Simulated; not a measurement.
**BN with oxygen replacing N: field gradients at two levels of theory**

Cell: a supercell of BN (zinc blende type, F-43m) built from a structure deposited in the COD, with the ions relaxed around the defect (PBE).

Space group F-43m (No. 216); a = 10.8450 Å.

```csv
site,Wyckoff,site symmetry,x,y,z
B1,16e,.3m,0.6617,0.8383,0.6617
B3,24f,2.mm,0.0000,0.8339,0.0000
B5,48h,..m,0.0003,0.6667,0.8333
B14,4b,-43m,0.0000,0.5000,0.0000
B18,16e,.3m,0.3332,0.3332,0.1668
O,4d,-43m,0.7500,0.7500,0.7500
N29,48h,..m,0.9164,0.7501,0.9164
N32,16e,.3m,0.0834,0.5834,0.9166
N36,16e,.3m,0.4166,0.4166,0.0834
N42,24g,2.mm,0.2500,0.4166,0.2500
```

One atom of each set is listed; the run and its k-mesh use a cell of 54 atoms with edges of 7.67, 7.67, 7.67 Å.

First run. Level of theory: DFT, PBE, plane waves and PAW, scalar-relativistic, collinear spin, 420 eV cutoff, Γ-centred 3×3×3 k-points, Fermi–Dirac smearing 0.01 eV. Start moments as typed (μB): 1 on each O, none on the rest.

```csv
site,V_zz (10²¹ V/m²),η,m (μB)
B1,1.60,0.00,0.01
B3,0.15,0.51,0.00
B5,0.11,0.98,0.00
B18,0.034,0.00,0.00
O,<0.005,–,0.01
N29,0.35,0.94,0.00
N32,-0.13,0.00,0.00
N36,-0.074,0.01,0.00
N42,0.047,0.92,0.00
```

Second run. The same atoms and settings, except that the functional is r2SCAN and the cutoff is 500 eV.

**Question.** What does the second run give?

**Answer.** 

```csv
site,V_zz,η,change of V_zz,m (μB)
B1,1.66,0.00,+0.06,0.01
B3,0.15,0.53,0.00,0.00
B5,0.11,0.97,0.00,0.00
B18,0.037,0.00,0.00,0.00
O,<0.005,–,0.00,0.01
N29,0.38,0.93,+0.03,0.00
N32,-0.15,0.00,-0.02,0.00
N36,-0.082,0.01,-0.01,0.00
N42,0.051,0.95,0.00,0.00
```

The largest change of V_zz is on B1, from 1.60 to 1.66. Other sites with |V_zz| of 0.02 or less aren't listed.

The defect repeats with the cell of 54 atoms, so it feels its images: sites between two images don't show the values beside a lone defect, and zeros or small values of η there can come from the images' arrangement. The defect cell has no gap above 0.1 eV on its mesh, so the values can hang on the smearing and the k-mesh. The run lost most of its start moments on O; a state with other moments may lie lower.
For the first run: The centre was started off its lattice site, so that it could distort.
For the second run: The program didn't check the stability of this electronic state in full, so a lower one may lie near.

Time and hardware: of two timed runs behind this (inputs of 54 atoms), the shorter took 5.1 min of wall time and the longer 6 min, on 4 threads of Arm Neoverse N1. Launch command: `dft run input.yaml --threads 4 --pin off --max-ram 8192MiB --backend cpu --events-out ev --progress --plain --runs-dir out`. The hosts were shared with other jobs. The program was a development build.
